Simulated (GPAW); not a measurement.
Crystal: MnRh.

```xyz
2
Lattice="3.0440 0.0000 0.0000 0.0000 3.0440 0.0000 0.0000 0.0000 3.0440" Properties=species:S:1:pos:R:3 pbc="T T T"
Rh    1.5220    1.5220    1.5220
Mn    0.0000    0.0000    0.0000
```

Base run:

```yaml
Program: GPAW 26.7.0
Functional: PBEsol
Potentials_or_basis: PAW data sets generated in the run's folder for this functional
Cutoff: 600 eV
Basis: pw
k_mesh: 9 × 9 × 9
Occupations: fermi-dirac, width 0.05 eV
Spin: collinear spin, ferromagnetic start
Starting_moments: "[0.6, 4.0] μB"
```

Its results: pressure -8.6 GPa; net moment 4.07 μB per cell; site moments Rh +0.51; Mn +3.39 μB.

**Question.** After a change of settings the same cell gave: pressure 7.1 GPa; net moment 4.49 μB per cell; site moments Rh +0.10; Mn +4.18 μB. Which change was it?
A. spin from collinear spin, ferromagnetic start to collinear spin, ferromagnetic start, spin-orbit coupling
B. hubbard terms from none to Mn d U = 4 eV
C. hubbard terms from none to Mn d U = 8 eV

**Answer.** B.

Caveats: the U is typed as a test and isn't derived for this compound (some runs).

Wall-clock times with 2 atoms in the input: PBEsol+U band structure (6 runs), 73 to 96 s each; PBEsol band structure (2 runs), 85 to 99 s each. They ran on one thread of Intel Xeon Platinum 8259CL (Skylake/Cascade Lake) or Intel Xeon Platinum 8488C (Sapphire Rapids). This isn't a like-for-like benchmark. The hosts were shared, so the times are rough.
